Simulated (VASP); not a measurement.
Write the native input for VASP 6.6.1 that does the following.

* Task: single point
* Functional: PBEsol
* Potentials or basis: VASP PAW PBE potentials, release 64 (Si, Ru_pv)
* Cutoff: 520 eV
* k mesh: 16 × 16 × 16
* Occupations: fermi-dirac, width 0.15 eV
* Spin: no spin polarisation
* Dipole correction: no
* Further INCAR settings: ALGO = Normal; EDIFF = 1e-06; NBANDS = 16

The structure of SiRu lies in POSCAR:

```
SiRu
1.0
    2.9104822423      0.0000000000      0.0000000000
    0.0000000000      2.9104822423      0.0000000000
    0.0000000000      0.0000000000      2.9104822423
Si Ru
1 1
Direct
    0.5000000000      0.5000000000      0.5000000000
    0.0000000000      0.0000000000      0.0000000000
```

The cell comes from a database or a generator and needn't be the stable form of this composition.

The cell isn't the ideal one: cell and atoms relaxed tightly for response.

The input as run:

INCAR

```
  ALGO = Normal
  EDIFF = 1E-6
  ENCUT = 520
  GGA = PS
  ISIF = 2
  ISMEAR = -1
  LASPH = True
  LCHARG = False
  LREAL = False
  LWAVE = False
  NBANDS = 16
  NELM = 100
  PREC = Accurate
  SIGMA = 0.15
```

KPOINTS

```
k-points
0
Gamma
  16 16 16
```

Potentials or basis: VASP PAW PBE potentials, release 64 (Si, Ru_pv).

Run with:

```sh
$ cat potpaw_PBE.64/Si/POTCAR potpaw_PBE.64/Ru_pv/POTCAR > POTCAR
$ mpirun -np 1 vasp_std > vasp.out
```

It gave:

```json
{"Pressure": "0.2 GPa", "Band gap on the k mesh": "none (metal or under the smearing width)"}
```

Caveat: the PAW data sets were made with another functional, which shifts forces and pressure a little.

Wall time 16 s on 1 thread of Intel(R) Xeon(R) 6975P-C (Granite Rapids), with other jobs on the host, peak memory 0.18 GiB.
